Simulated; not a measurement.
# SiO2: the cost of one run

Program: an electronic-structure code. Level of theory: DFT r2SCAN, scalar-relativistic, plane waves, PAW. These are calculated values, not measurements.

2 further runs of the same task are left out: 2 set aside as unsound or not needed.

### 1 The starting structure

It takes space group P4_2/mnm (No. 136, tetragonal). Conventional cell: a = 4.185 Å, b = 4.185 Å, c = 2.669 Å, α = 90.00°, β = 90.00°, γ = 90.00°. Si (site symmetry mmm) has 6 O at 1.76 to 1.81 Å in its first shell of neighbours. O (site symmetry m2m) is surrounded by 3 Si at 1.76 to 1.81 Å.

Coordinates:

```cif
data_structure
_symmetry_space_group_name_H-M 'P 1'
_symmetry_Int_Tables_number 1
_cell_length_a 4.1854
_cell_length_b 4.1854
_cell_length_c 2.6687
_cell_angle_alpha 90.000
_cell_angle_beta 90.000
_cell_angle_gamma 90.000
_cell_volume 46.75
loop_
_atom_site_label
_atom_site_type_symbol
_atom_site_fract_x
_atom_site_fract_y
_atom_site_fract_z
_atom_site_occupancy
Si1 Si 0.50000 0.50000 0.50000 1
Si2 Si 0.00000 0.00000 0.00000 1
O1 O 0.69389 0.69389 0.00000 1
O2 O 0.19389 0.80611 0.50000 1
O3 O 0.30611 0.30611 0.00000 1
O4 O 0.80611 0.19389 0.50000 1
```

It goes back to an entry of the Materials Project, which need not be the stable form.

It is the result of an earlier relaxation at this level (volume 7.79 Å³/atom; gap on the mesh: 6.51 eV).

### 2 The reference cell

Reference values: F = -3559.3370 eV; pressure -0.01 GPa; largest force 0.002 eV/Å; gap on the mesh 6.51 eV. It was computed beforehand with the settings of the runs below.

### 3 Breaking the symmetry

All atoms moved at random, sigma 0.25 Å a component. Displacements in the unstrained cell, with the mean shift removed:

```csv
atom,ux (Å),uy (Å),uz (Å)
Si1,0.046,-0.125,-0.060
Si2,0.014,0.409,-0.306
O3,0.153,0.141,0.078
O4,-0.276,-0.052,0.142
O5,-0.045,0.187,-0.004
O6,0.108,-0.561,0.150
```

### 4 Single point of the disturbed structure

File input.yaml:

```yaml
crystal:
  lattice:
    - [4.1854060778, 0.0, 0.0]
    - [0.0, 4.1854060778, 0.0]
    - [0.0, 0.0, 2.6687449796]
  atoms:
    - { symbol: Si, position: [0.5109450494, 0.4701301357, 0.4774062482] }
    - { symbol: Si, position: [0.0033689502, 0.0977330538, -0.1146037675] }
    - { symbol: O, position: [0.7305239235, 0.727688757, 0.0293411543] }
    - { symbol: O, position: [0.1279183672, 0.7937732791, 0.5533597407] }
    - { symbol: O, position: [0.2954293183, 0.3507982293, -0.0015580877] }
    - { symbol: O, position: [0.8318143915, 0.0598765452, 0.556054712] }
basis:
  ecutwfc: 500
kpoints:
  mp_grid: { grid: [6, 6, 8] }
hamiltonian:
  xc: r2scan
scf:
  occupations: { method: gaussian, width: 0.05 }
output:
  forces: true
  stress: true
  eigenvalues: true
```

On the command line:

```bash
> dft run input.yaml --threads 2 --pin off --max-ram 5120MiB --backend cpu --events-out ev --progress --plain --runs-dir out
```

Q: Estimate wall time and peak memory on 2 threads of Oxide Virtual Turin-like (Zen 5), shared host.

About 12 s, with a peak of 0.56 GiB.
